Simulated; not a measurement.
# CoO (R3m): a series of runs

The runs below take CoO through density of states, electron localisation function, ladder of functionals, single point, with PBE+D3(BJ)+U, r2SCAN, PBE+U.

All numbers are computed with an electronic-structure code; they aren't measurements. Logs are shortened: lines on timing, memory, paths and dates and some standing lists are left out, and cuts for length are marked.

## Step 1: The structure

Symmetry: R3m, No. 160, trigonal system. The conventional cell has a = 3.204 Å, b = 3.204 Å, c = 7.699 Å, α = 90.00°, β = 90.00°, γ = 120.00°. Co (site symmetry 3m) is surrounded by 4 O at 1.91 to 1.96 Å. Around O (site symmetry 3m) lie 4 Co at 1.91 to 1.96 Å.

Measurements of this composition are mostly on another form, of space group No. 225.

## Step 2: Density of states, PBE+D3(BJ)+U, collinear spin, program default start

input.yaml

```yaml
crystal:
  lattice:
    - [1.6022198417, 0.9250420569, 2.5664708903]
    - [-1.6022198417, 0.9250420569, 2.5664708903]
    - [0.0, -1.8500841138, 2.5664708903]
  atoms:
    - { symbol: Co, position: [0.99897832, 0.99897832, 0.99897832] }
    - { symbol: O, position: [0.75102103, 0.75102103, 0.75102103] }
hamiltonian:
  xc: pbe
  pseudopotentials: { kind: paw, partial_waves: polarizable }
  dispersion: d3bj
  hubbard:
    sites: [{ species: Co, l: d, u_eff: 6.0 }]
    projectors: all-electron-atomic
magnetization:
  spin_polarized: true
kpoints:
  mp_grid: { grid: [10, 10, 10] }
scf:
  occupations: { method: cold, width: 0.05 }
  n_extra_bands: 6
output:
  forces: true
  stress: true
  eigenvalues: true
  dos: { projected: false, de: 0.05, nscf_kmesh: { grid: [15, 15, 15] } }
```

Potentials or basis: built-in PAW polarizable.

On the command line:

```
> dft run input.yaml --threads 1 --pin off --max-ram 2560MiB --backend cpu --events-out ev --progress --plain --runs-dir out
```

The program printed:

```text
Warning: RAYON_NUM_THREADS=1 ignored (pool sized by the plan → 1); use --threads N
Co: projections on atomic orbitals take those of the free atom [Ne] 3s2 3p6 3d7 4s2, of charge +0.00 (hamiltonian.pseudopotentials.projection_atoms); the dataset's partial waves leave at most 1.4e-6 of an orbital's norm unspanned inside its sphere
O: projections on atomic orbitals take those of the free atom [He] 2s2 2p4, of charge +0.00 (hamiltonian.pseudopotentials.projection_atoms); the dataset's partial waves leave at most 1.9e-8 of an orbital's norm unspanned inside its sphere
scf.n_extra_bands = 6 over 12 filled bands (N_el = 23.0): the run solves 18 bands
Engine: dft, aarch64-unknown-linux-gnu
Pseudopotentials: kind: paw
Pseudopotential: Co, paw, valence charge 17, recommended cutoff 420 eV (normal), Co.paw
Pseudopotential: O, paw, valence charge 6, recommended cutoff 420 eV (normal), O.paw
Functional definition: PBE
  parameter kappa = 0.804
  parameter beta = 0.06672455060314922
  exchange = pbe_x(kappa = kappa, mu = beta*pi^2/3)
  correlation = pbe_c(beta = beta)
Crystal: 2 atoms, lattice volume = 22.823 Å³
Basis set: ecut = 420 eV, 447 PW (Γ), exchange–correlation on 48×48×48 points (8 copies of the dense FFT grid, shifted against one another)
Bands: 18, of which v1, the nominal top of the filled ones, is band 12 counted from 1 (11 counted from 0)
Symmetry: 6 space group operations
Space group: R3m (ITA 160), of the structure as read, at distance tolerance 2.8e-5 Å
k-points: 116 of 1000 (time reversal used)
Non-local potential: Co, projectors of the file, l = 0: 3, l = 1: 2, l = 2: 3, l = 3: 1
Non-local potential: O, projectors of the file, l = 0: 2, l = 1: 2, l = 2: 1
PAW form: soft (Blöchl's): semilocal exchange-correlation on the pseudo side does not see the compensation charge
PAW one-centre angular grid: Co, 590 points (default); XC on 64 Gauss nodes
PAW one-centre angular grid: O, 110 points (default); XC on 64 Gauss nodes
Initial density: superposition of atomic densities (chi_scale 0.1, normalization cell, long waves kept (reshape's long-wave potential 0.00 eV rms))
Initial wavefunctions: pseudopotential atomic-orbital guess
Functional: x = pbe(κ = 0.804, μ = 0.2195149727645171), c = pbe(β = 0.06672455060314922)
Partial waves of O: polarizable
Partial waves of Co: polarizable
SCF iter   1: F=—  HF=-5692.634069 eV  |F-HF|=—  |Δ(HF+E_count)|=         —  Δρ=2.50e-1 (↑2.50e-1 ↓2.50e-1)  dr2=4.60e1  dr2_m=0.00e0  M=0.000 μB ∫|m|=0.000 μB  β_m=0.30  ethr=3.10e-3  ⟨swp⟩=5.6  Hψ=9386  notcnv=0
preconditioner: auto → none  [metal: Δε(μ)=0.003 eV  Ē_g=15.931 eV  σ=0.050 eV  W_gap=0.04  n_scr=8 (ndim 8)  ℏωp=30.1 eV  f_vac=0.000  D(μ)=2.95/eV (n_scr^D=56)  sad-step TF]
SCF iter   2: F=—  HF=-5687.884020 eV  |F-HF|=—  |Δ(HF+E_count)|=    4.75e0  S|Δr|=    0.00e0  Δρ=7.88e-2 (↑7.88e-2 ↓7.88e-2)  dr2=2.26e0  dr2_m=0.00e0  M=0.000 μB ∫|m|=0.000 μB  β_m=0.27  ethr=3.10e-3  ⟨swp⟩=3.0  Hψ=5479  notcnv=0  defer=211
SCF iter   3: F=—  HF=-5685.724376 eV  |F-HF|=—  |Δ(HF+E_count)|=    1.06e1  S|Δr|=    3.22e1  Δρ=2.90e-1 (↑2.30e-1 ↓2.90e-1)  dr2=1.08e0  dr2_m=1.38e1  M=3.030 μB ∫|m|=3.030 μB  ethr=3.10e-3  ⟨swp⟩=2.4  Hψ=4253  notcnv=0  defer=182
Mixer restart at iter 3: flushing history
SCF iter   4: F=—  HF=-5687.592086 eV  |F-HF|=—  |Δ(HF+E_count)|=         —  Δρ=6.18e-2 (↑4.34e-2 ↓6.18e-2)  dr2=1.32e0  dr2_m=2.83e-2  M=2.821 μB ∫|m|=2.825 μB  β_m=0.27  ethr=3.10e-3  ⟨swp⟩=3.9  Hψ=10754  notcnv=0  defer=123
SCF iter   5: F=—  HF=-5688.433935 eV  |F-HF|=—  |Δ(HF+E_count)|=   8.42e-1  S|Δr|=    0.00e0  Δρ=3.57e-2 (↑1.72e-2 ↓3.57e-2)  dr2=2.76e-1  dr2_m=5.51e-2  M=2.680 μB ∫|m|=2.681 μB  β_m=0.36  ethr=3.10e-3  ⟨swp⟩=2.1  Hψ=7362  notcnv=0  defer=413
SCF iter   6: F=—  HF=-5689.435284 eV  |F-HF|=—  |Δ(HF+E_count)|=    1.00e0  S|Δr|=    0.00e0  Δρ=5.62e-2 (↑1.20e-2 ↓5.62e-2)  dr2=4.76e-1  dr2_m=1.39e-1  M=2.932 μB ∫|m|=2.935 μB  β_m=0.20  ethr=1.20e-3  ⟨swp⟩=2.0  Hψ=7100  notcnv=0  defer=437
SCF iter   7: F=—  HF=-5690.223134 eV  |F-HF|=—  |Δ(HF+E_count)|=   7.89e-1  S|Δr|=   2.51e-3  Δρ=4.51e-2 (↑1.02e-2 ↓4.51e-2)  dr2=2.11e-1  dr2_m=1.33e-1  M=3.000 μB ∫|m|=3.003 μB  β_m=0.72  ethr=1.20e-3  ⟨swp⟩=2.6  Hψ=6139  notcnv=0  defer=437
SCF iter   8: F=—  HF=-5691.139786 eV  |F-HF|=—  |Δ(HF+E_count)|=   9.16e-1  S|Δr|=   2.55e-3  Δρ=1.43e-2 (↑1.43e-2 ↓9.50e-3)  dr2=3.59e-2  dr2_m=1.45e-2  M=3.000 μB ∫|m|=3.006 μB  β_m=0.69  ethr=9.19e-4  ⟨swp⟩=3.1  Hψ=9576  notcnv=0  defer=431
SCF iter   9: F=—  HF=-5691.135365 eV  |F-HF|=—  |Δ(HF+E_count)|=   4.42e-3  S|Δr|=   6.71e-7  Δρ=6.82e-3 (↑1.66e-3 ↓6.82e-3)  dr2=5.99e-3  dr2_m=3.10e-3  M=3.000 μB ∫|m|=3.006 μB  β_m=0.71  ethr=1.56e-4  ⟨swp⟩=2.3  Hψ=8202  notcnv=0  defer=437
SCF iter  10: F=—  HF=-5691.139242 eV  |F-HF|=—  |Δ(HF+E_count)|=   3.88e-3  S|Δr|=   6.30e-9  Δρ=4.08e-3 (↑1.83e-3 ↓4.08e-3)  dr2=2.97e-3  dr2_m=1.00e-3  M=3.000 μB ∫|m|=3.006 μB  β_m=0.73  ethr=2.60e-5  ⟨swp⟩=2.5  Hψ=7053  notcnv=0  defer=437
SCF iter  11: F=—  HF=-5691.138494 eV  |F-HF|=—  |Δ(HF+E_count)|=   7.48e-4  S|Δr|=   5.95e-9  Δρ=3.02e-3 (↑1.91e-3 ↓3.02e-3)  dr2=1.51e-3  dr2_m=9.60e-4  M=3.000 μB ∫|m|=3.006 μB  β_m=0.69  ethr=1.29e-5  ⟨swp⟩=2.2  Hψ=6465  notcnv=0  defer=437
SCF iter  12: F=—  HF=-5691.139102 eV  |F-HF|=—  |Δ(HF+E_count)|=   6.08e-4  S|Δr|=  6.53e-10  Δρ=1.02e-3 (↑4.83e-4 ↓1.02e-3)  dr2=1.09e-4  dr2_m=1.04e-4  M=3.000 μB ∫|m|=3.006 μB  β_m=0.85  ethr=6.57e-6  ⟨swp⟩=2.1  Hψ=4761  notcnv=0  defer=437
SCF iter  13: F=—  HF=-5691.139123 eV  |F-HF|=—  |Δ(HF+E_count)|=   2.17e-5  S|Δr|=  9.30e-11  Δρ=1.77e-4 (↑7.58e-5 ↓1.77e-4)  dr2=3.71e-6  dr2_m=2.75e-6  M=3.000 μB ∫|m|=3.006 μB  β_m=0.92  ethr=4.72e-7  ⟨swp⟩=2.1  Hψ=5617  notcnv=0  defer=436
SCF iter  14: F=—  HF=-5691.139122 eV  |F-HF|=—  |Δ(HF+E_count)|=   1.30e-6  S|Δr|=  4.87e-11  Δρ=4.70e-5 (↑1.58e-5 ↓4.70e-5)  dr2=9.48e-8  dr2_m=1.58e-7  M=3.000 μB ∫|m|=3.006 μB  β_m=0.96  ethr=4.35e-10  ⟨swp⟩=8.1  Hψ=21557  notcnv=0
SCF iter  15: F=—  HF=-5691.139124 eV  |F-HF|=—  |Δ(HF+E_count)|=   2.19e-6  S|Δr|=  6.62e-11  Δρ=2.69e-5 (↑1.38e-5 ↓2.69e-5)  dr2=1.80e-7  dr2_m=3.63e-8  M=3.000 μB ∫|m|=3.006 μB  β_m=0.98  ethr=4.12e-10  ⟨swp⟩=5.1  Hψ=17997  notcnv=0
SCF iter  16: F=-5691.139124 eV  HF=-5691.139124 eV  |F-HF|=1.32e-8  |Δ(HF+E_count)|=   4.58e-8  S|Δr|=  1.11e-11  Δρ=6.59e-6 (↑4.80e-6 ↓6.59e-6)  dr2=1.77e-8  dr2_m=8.00e-10  M=3.000 μB ∫|m|=3.006 μB  ethr=4.12e-10  ⟨swp⟩=3.1  Hψ=15578  notcnv=0
SCF 1 converged in 16 iterations: F = -5691.139124 eV  dr2 = 1.77e-8
Initial density: read from a saved state, or passed on in memory by an earlier SCF of this step, an earlier step, the calling program or the single point that the run made first
Partial waves of O: polarizable
Partial waves of Co: polarizable
iter 1 solved again at ethr=2.44e-8 eV; its pass at ethr=3.10e-3 eV (dr2=5.61e-6 eV) is discarded
SCF iter   1: F=—  HF=-5691.139203 eV  |F-HF|=—  |Δ(HF+E_count)|=         —  Δρ=3.65e-5 (↑3.65e-5 ↓6.84e-6)  dr2=2.96e-7  dr2_m=7.51e-8  M=3.000 μB ∫|m|=3.006 μB  β_m=0.30  ethr=2.44e-8  ⟨swp⟩=3.1  Hψ=30651  notcnv=0
preconditioner: auto → none  [insulator: Δε(μ)=0.411 eV  Ē_g=16.388 eV  σ=0.100 eV  W_gap=0.62  n_scr=8 (ndim 8)  ℏωp=30.1 eV  f_vac=0.045  D(μ)=0.01/eV (n_scr^D=0)  ε∞_Penn≈4.4]
SCF iter   2: F=-5691.139203 eV  HF=-5691.139203 eV  |F-HF|=3.50e-8  |Δ(HF+E_count)|=   3.13e-8  Δρ=1.89e-5 (↑1.89e-5 ↓1.15e-5)  dr2=3.96e-8  dr2_m=3.84e-8  M=3.000 μB ∫|m|=3.006 μB  ethr=1.29e-9  ⟨swp⟩=2.0  Hψ=7772  notcnv=0
SCF 2 converged in 2 iterations: F = -5691.139203 eV  dr2 = 3.96e-8
Symmetry: 3 space group operations
k-points: 172 of 1000 (time reversal used)
Initial wavefunctions: those read from a saved state, or passed on in memory by an earlier step or the calling program
Partial waves of O: polarizable
Partial waves of Co: polarizable
iter 1 solved again at ethr=1.73e-10 eV; its pass at ethr=4.35e-6 eV (dr2=3.98e-8 eV) is discarded
SCF iter   1: F=—  HF=-5691.139203 eV  |F-HF|=—  |Δ(HF+E_count)|=         —  Δρ=1.88e-5 (↑1.88e-5 ↓1.15e-5)  dr2=3.98e-8  dr2_m=3.84e-8  M=3.000 μB ∫|m|=3.006 μB  ethr=1.73e-10  ⟨swp⟩=1.0  Hψ=35896  notcnv=0
SCF iter   2: F=—  HF=-5691.139203 eV  |F-HF|=—  |Δ(HF+E_count)|=   1.36e-7  Δρ=3.20e-5 (↑3.20e-5 ↓2.04e-5)  dr2=3.38e-7  dr2_m=1.16e-8  M=3.000 μB ∫|m|=3.006 μB  ethr=4.35e-6  ⟨swp⟩=1.0  Hψ=26463  notcnv=0
SCF iter   3: F=-5691.139203 eV  HF=-5691.139203 eV  |F-HF|=8.65e-9  |Δ(HF+E_count)|=   7.93e-8  Δρ=4.31e-6 (↑4.31e-6 ↓4.10e-6)  dr2=9.39e-9  dr2_m=4.74e-11  M=3.000 μB ∫|m|=3.006 μB  ethr=4.35e-10  ⟨swp⟩=1.0  Hψ=13760  notcnv=0
an SCF along what the orbitals of the run's state read of its open shells (or to have them read: on a GPU, or by another smearing), with 3 of the crystal's symmetry operations given up (172 k-points in place of 116), reached no lower state that the run goes on to. This is no proof of a minimum
this state was not tested for a lower state beside it, because cold or Methfessel-Paxton smearing, or corrected tetrahedra, fill the levels in a way that the test cannot read (fill_not_monotonic; see scf.lower_state_search)
NSCF: frozen V_eff on 344 k-points
SCF converged after 16 iterations
Magnetization: 3.0000 μB (13.0000 up, 10.0000 down)
Absolute magnetization: 3.0035 μB (∫|ρ↑−ρ↓|, with the PAW one-centre terms)
Spin contamination: 0.0040 ħ² per cell (⟨S²⟩ above its minimum at these occupations)
Per-site moments (μB) at R_I (Å): [(2.4687279658042995, 0.7875142689430613), (0.14780050953591783, 0.7875142689430613)]
Free energy (F): -5691.139124 eV
F+E_penalty+E_count: -5691.139124 eV  (lagrangian_ev)
Harris-Foulkes:  -5691.139124 eV  (|F-HF|=1.32e-8)
Internal energy: -5691.139124 eV  (E = F + TS)
E sigma→0 (E₀):  -5691.139124 eV
Fermi energy:    11.060205 eV
Step filling:    the computed levels leave a gap of 0.4112 eV = 8.2 smearing widths at the electron count; against every level under it full and every level over it empty, smearing changes F+E_penalty+E_count by +4.11e-12 meV and its σ→0 estimate by -4.28e-10 meV
--- Per-component energies (eV) ---
  E_band       = -386.796608
  E_kinetic    = 619.551703
  E_local      = -3872.923604  (includes V_loc(G=0)·N_el)
  E_nonlocal   = 513.594893
  E_hartree    = 1597.626353
  E_xc         = -229.228791
  E_vxc        = -294.526879  (∫ρ·V_xc dr)
  E_hubbard    = 1.194685  (on-site DFT+U / exact-exchange correction)
  E_vhub       = -19.806372  (the Hubbard potential's part of the band-sum identity)
  E_paw        = -1676.813017  (= ΣΔE_a)
  E_vpaw       = -527.936324  (= ΣTr[D̂ρ^β])
  E_aug_tail   = 0.002648  (compensation charges beyond the density's cutoff)
  E_ewald      = -2643.704935
  E_disp       = -0.439060  (pairwise vdW)
  E_smearing   = 0.000000  (= −TS)
  E_closure    = -0.000000  (closes the sum)
  E_count      = -0.000000  (occupations off the electron count; not in F)
  Σ components = -5691.139124   (vs F -5691.139124, Δ=0.00e0)
--- Forces (eV/Å), atoms counted from 1 ---
  atom   1  Co     0.00000000     0.00000000     0.50241455
  atom   2  O     -0.00000000     0.00000000    -0.50235275
  max |Σ_I F_I| component: 6.18e-5 eV/Å
--- Stress (GPa, compression-positive) ---
       14.519058      -0.000000      -0.000000
        0.000000      14.519058       0.000000
       -0.000000       0.000000      22.820445
  P = ⅓ Tr σ = 17.2862 GPa (172.862 kbar)
--- Band table (eV; the first three rows and the last of 232) ---
  k-point 0 ↑: bands = ["-85.8708", "-49.1800", "-49.1247", "-49.1247", "-8.3035", "2.6930", "2.7278", "2.7278", "5.8659", "5.8659", "10.7209", "10.7209", "10.8203", "11.2316", "24.9655", "24.9655", "25.5411", "30.8581"]
  k-point 1 ↑: bands = ["-85.8707", "-49.1806", "-49.1265", "-49.1250", "-8.2621", "2.7018", "2.7624", "2.7860", "5.8396", "5.8429", "10.0349", "10.6514", "10.7382", "11.9842", "24.0516", "25.0540", "25.5631", "29.8291"]
  k-point 2 ↑: bands = ["-85.8710", "-49.1823", "-49.1310", "-49.1258", "-8.1659", "2.7358", "2.9192", "2.9317", "5.7907", "5.8012", "8.9924", "10.4580", "10.5214", "13.1674", "22.2234", "25.1225", "25.5608", "29.1344"]
  k-point 115 ↓: bands = ["-82.6138", "-45.9925", "-45.9579", "-45.9579", "-7.0922", "4.9983", "6.0346", "6.0346", "8.8704", "8.8704", "13.3970", "14.6145", "14.6145", "17.4139", "19.6247", "25.2260", "25.2260", "29.0262"]
Occupation matrices written to <dir>
```

It took 64 s on 1 thread of Arm Neoverse V1, shared host; peak memory 0.71 GiB.

What came out:

| Item | Value |
| --- | --- |
| Free energy | -5691.1391 eV |
| Pressure | 17.3 GPa |
| Largest force | 0.502 eV/Å |
| Band gap on the k mesh | 0.41 eV, direct |
| Net moment | 3.00 μB per cell |
| Absolute moment | 3.00 μB per cell |
| Site moments | Co +2.47; O +0.15 μB |

Forces in eV/Å, atoms in the order of the input:
```
Co   0.000  0.000  0.502
O    0.000  0.000 -0.502
```

Stress tensor (GPa, compression positive):
```
14.52  0.00  0.00
 0.00 14.52  0.00
 0.00  0.00 22.82
```

Levels at points of the mesh, in eV from the valence-band top:
Spin up:
| k point | band 10 | band 11 | band 12 | band 13 | band 14 | band 15 | band 16 | band 17 |
| --- | --- | --- | --- | --- | --- | --- | --- | --- |
| (0.00, 0.00, 0.00) | -4.95 | -0.10 | -0.10 | 0.00 | 0.41 | 14.15 | 14.15 | 14.72 |
| (0.00, 0.00, -0.50) | -4.94 | -4.91 | -0.98 | -0.97 | 5.95 | 7.34 | 13.62 | 13.97 |
| (0.00, -0.50, -0.50) | -4.58 | -2.95 | -2.83 | -2.70 | 5.12 | 10.42 | 11.35 | 14.45 |
| (-0.50, -0.50, -0.50) | -4.99 | -4.99 | -1.13 | -1.13 | 5.91 | 7.62 | 13.53 | 13.53 |
Spin down:
```
              k point  band 6  band 7  band 8  band 9  band 10  band 11  band 12  band 13  band 14  band 15
   (0.00, 0.00, 0.00)   -3.56   -3.53   -3.53   -3.41    -3.41     1.19     4.64     4.64     4.68    14.74
  (0.00, 0.00, -0.50)   -5.86   -4.75   -4.65   -2.14    -2.01     2.78     3.89     3.89     6.64     8.44
 (0.00, -0.50, -0.50)   -7.41   -3.65   -3.64   -3.02    -1.72     1.54     3.36     3.37     7.11    11.15
(-0.50, -0.50, -0.50)   -5.82   -4.79   -4.79   -1.95    -1.95     2.58     3.79     3.79     6.59     8.80
```

States per cell in windows of 1 eV (zero at the valence-band top; states under -8 eV left out):
| from (eV) | up | down |
| --- | --- | --- |
| -8.0 | 1.96 | 0.05 |
| -7.0 | 0.78 | 0.51 |
| -6.0 | 1.28 | 0.44 |
| -5.0 | 1.13 | 1.55 |
| -4.0 | 0.38 | 0.52 |
| -3.0 | 0.70 | 1.36 |
| -2.0 | 1.06 | 0.57 |
| -1.0 | 0.46 | 0.00 |
| 0.0 | 0.00 | 0.00 |
| 1.0 | 0.02 | 0.25 |
| 2.0 | 0.05 | 0.56 |
| 3.0 | 0.09 | 1.86 |
| 4.0 | 0.15 | 0.50 |
| 5.0 | 0.27 | 0.14 |
| 6.0 | 0.35 | 0.21 |
| 7.0 | 0.14 | 0.28 |

Eigenvalues of the final occupation matrices:
```tsv
site	spin	trace	eigenvalues
site 1	1	4.98	0.99 1.00 1.00 1.00 1.00
site 1	2	2.42	0.14 0.14 0.15 0.99 0.99
```

Caveat: the magnetic or orbital state may not be the lowest; the pressure holds a Pulay correction of +0.7 GPa for the finite cutoff; a cell with one magnetic atom can't hold antiferromagnetic order, which such compounds often take. The state reached can hang on the start; a lower one may exist.

## Step 3: Electron localisation function, PBE+D3(BJ)+U, collinear spin, ferromagnetic start

input.yaml

```yaml
crystal:
  lattice: { a: 3.20443968, b: 3.20443968, c: 7.69941267, alpha: 90.0, beta: 90.0, gamma: 120.0 }
  space_group: 160
  reduce_to_primitive: true
  atoms:
    - { symbol: Co, wyckoff: "3a", position: [0.3333333333, 0.6666666667, 0.6656449867], spin: 2.0 }
    - { symbol: O, wyckoff: "3a", position: [0.3333333333, 0.6666666667, 0.4176876967] }
hamiltonian:
  xc: pbe
  pseudopotentials: { kind: paw, partial_waves: polarizable }
  dispersion: d3bj
  hubbard:
    sites: [{ species: Co, l: d, u_eff: 7.0 }]
    projectors: all-electron-ortho-atomic
    double_counting: fll
magnetization:
  spin_polarized: true
kpoints:
  mp_grid: { grid: [10, 10, 10] }
scf:
  occupations: { method: gaussian, width: 0.1 }
output:
  forces: true
  stress: true
  eigenvalues: true
  write_density: true
  write_potential: true
  elf: true
  volumetric_format: npy
```

Potentials or basis: built-in PAW polarizable.

On the command line:

```
> dft run input.yaml --threads 1 --pin off --max-ram 2560MiB --backend cpu --events-out ev --progress --plain --runs-dir out
```

It took 49 s on 1 thread of Arm Neoverse V1, shared host; peak memory 0.72 GiB.

It converged, with:

| Item | Value |
| --- | --- |
| Free energy | -5691.3270 eV |
| Pressure | 16.8 GPa |
| Largest force | 0.518 eV/Å |
| Band gap on the k mesh | 0.74 eV, direct |
| Net moment | 3.00 μB per cell |
| Absolute moment | 3.00 μB per cell |
| Site moments | Co +2.49; O +0.13 μB |

Forces on the atoms (eV/Å):
```
Co   0.000  0.000  0.518
O    0.000  0.000 -0.518
```

Stress tensor (GPa, compression positive):
```
13.87  0.00  0.00
 0.00 13.87  0.00
 0.00  0.00 22.51
```

Levels at points of the mesh, in eV from the valence-band top:
Spin up:
```
              k point  band 9  band 10  band 11  band 12  band 13  band 14  band 15  band 16  band 17
   (0.00, 0.00, 0.00)   -5.24    -5.24    -0.10    -0.10     0.00     0.74    14.46    14.46    15.03
  (0.00, 0.00, -0.50)   -5.27    -5.25    -5.11    -0.93    -0.93     6.29     7.69    13.93    14.28
 (0.00, -0.50, -0.50)   -6.32    -4.93    -2.99    -2.79    -2.59     5.43    10.77    11.67    14.78
(-0.50, -0.50, -0.50)   -5.30    -5.30    -5.23    -1.07    -1.07     6.25     7.96    13.84    13.84
```
Spin down:
```
              k point  band 6  band 7  band 8  band 9  band 10  band 11  band 12  band 13  band 14  band 15
   (0.00, 0.00, 0.00)   -3.74   -3.74   -3.25   -3.19    -3.19     1.51     5.73     5.73     5.79    15.05
  (0.00, 0.00, -0.50)   -5.55   -4.65   -4.56   -2.14    -2.02     3.79     5.00     5.02     6.95     8.85
 (0.00, -0.50, -0.50)   -6.82   -3.43   -3.29   -3.24    -1.94     2.36     4.53     4.54     7.59    11.48
(-0.50, -0.50, -0.50)   -5.51   -4.68   -4.68   -1.95    -1.95     3.58     4.91     4.91     6.90     9.23
```

Eigenvalues of the final occupation matrices:
| site | spin | trace | eigenvalues |
| --- | --- | --- | --- |
| site 1 | 1 | 4.98 | 0.99 0.99 0.99 1.00 1.00 |
| site 1 | 2 | 2.24 | 0.08 0.08 0.09 0.99 0.99 |

Caveat: the magnetic or orbital state may not be the lowest; the pressure holds a Pulay correction of +0.7 GPa for the finite cutoff; a cell with one magnetic atom can't hold antiferromagnetic order, which such compounds often take.

[end of part 1 of 2]
